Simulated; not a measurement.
## Calculated gradients around a point defect for ZnS with Br replacing S

Defect: Br replacing S, cell charge +1, 24 atoms; a supercell of ZnS (space group P6_3mc) built from an entry of the Crystallography Open Database (COD), with all atoms left at the host's positions.

Space group P31m (No. 157); a = 6.6211, c = 12.5200 Å, γ = 120.00°.

| site | Wyckoff | site symmetry | x | y | z |
| --- | --- | --- | --- | --- | --- |
| Zn1 | 3c | ..m | 0.6667 | 0.6667 | 0.0000 |
| Zn4 | 3c | ..m | 0.6667 | 0.6667 | 0.5000 |
| Zn7 | 1a | 3.m | 0.0000 | 0.0000 | 0.2500 |
| Zn8 | 2b | 3.. | 0.3333 | 0.6667 | 0.2500 |
| Zn10 | 3c | ..m | 0.0000 | 0.6667 | 0.7500 |
| S13 | 3c | ..m | 0.6667 | 0.6667 | 0.1875 |
| S16 | 3c | ..m | 0.6667 | 0.6667 | 0.6875 |
| Br | 1a | 3.m | 0.0000 | 0.0000 | 0.4375 |
| S20 | 2b | 3.. | 0.3333 | 0.6667 | 0.4375 |
| S22 | 3c | ..m | 0.0000 | 0.6667 | 0.9375 |

One atom of each set is listed.

Level of theory: DFT, PBE, plane waves and PAW, scalar-relativistic, 420 eV cutoff, Γ-centred 3×3×2 k-points, Fermi–Dirac smearing 0.01 eV, cell charge +1.

V_zz is the principal component of the electric field gradient with the largest magnitude, η = (V_xx − V_yy)/V_zz and C_Q = eQV_zz/h.

Moments used: Q(79Br) = 308.7 mb; Q(67Zn) = 122.0 mb; Q(33S) = -69.40 mb.

The last gradient column comes from a run on the pure host: its own cell of 8 atoms at the same lattice, PBE, 10×10×3 k-points, atoms as given. Small differences can come from the two k-meshes.

Q: List the sites by distance from the defect with their parameters.

A: The run is not spin-polarised.

```
site  atoms alike  distance (Å)  to the next image (Å)  V_zz (10²¹ V/m²)     η  C_Q (MHz)  V_zz (η) in the pure host
  Br            1          0.00                   6.62             -1.86  0.00      -13.9              S 0.18 (0.00)
 Zn4            3          2.34                   4.48              4.18  0.27       12.3                0.18 (0.00)
 Zn7            1          2.35                   7.02              4.91  0.00       14.5               0.007 (0.00)
 S20            2          3.82                   3.82             -2.49  0.00       4.18                0.18 (0.00)
 S13            3          3.83                   5.41              1.32  0.23      -2.22               0.098 (0.00)
 S16            3          3.83                   5.41              2.31  0.01      -3.87               0.098 (0.00)
 Zn8            2          4.49                   4.49              0.86  0.00       2.55               0.007 (0.00)
Zn10            3          4.49                   5.90             -0.55  0.48      -1.61               0.007 (0.00)
 Zn1            3          5.91                   7.03              1.07  0.05       3.15                0.18 (0.00)
 S22            3          6.64                   6.64              1.02  0.11      -1.72                0.18 (0.00)
```

Against the pure host, among the host's own atoms, the gradient tensor moves most on Zn7 at 2.35 Å, by 4.90 along its most changed direction (V_zz from 0.007 to 4.91); on S22, the farthest listed (6.64 Å), it moves by 0.85. On Zn4 and S13 the largest value lies along another axis than in the host, so the two V_zz can't be compared directly. On S20 the defect's part outweighs the host's, and V_zz turns sign along the same axis.

The impurity has 4 Zn at 2.34–2.35 Å.

The defect repeats with the cell of 24 atoms, so it feels its images. S20, Zn8 and S22 lie about as near to a second image as to the first, so V_zz and η there (zeros too) aren't those beside a lone defect. A uniform background compensates the cell's charge. The neighbours have not yet relaxed around the defect (largest force 2.2 eV/Å), and relaxing can change the values around it severalfold.

Time and hardware: of two timed runs behind this (inputs of 8 to 24 atoms), the shorter took 47 s of wall time and the longer 74 s, on one thread of Arm Neoverse N1 or Arm Neoverse V1. Launch command: `dft run input.yaml --threads 1 --pin off --max-ram 3072MiB --backend cpu --events-out ev --progress --plain --runs-dir out`. The machines were shared, so the times are rough. The program was a development build.
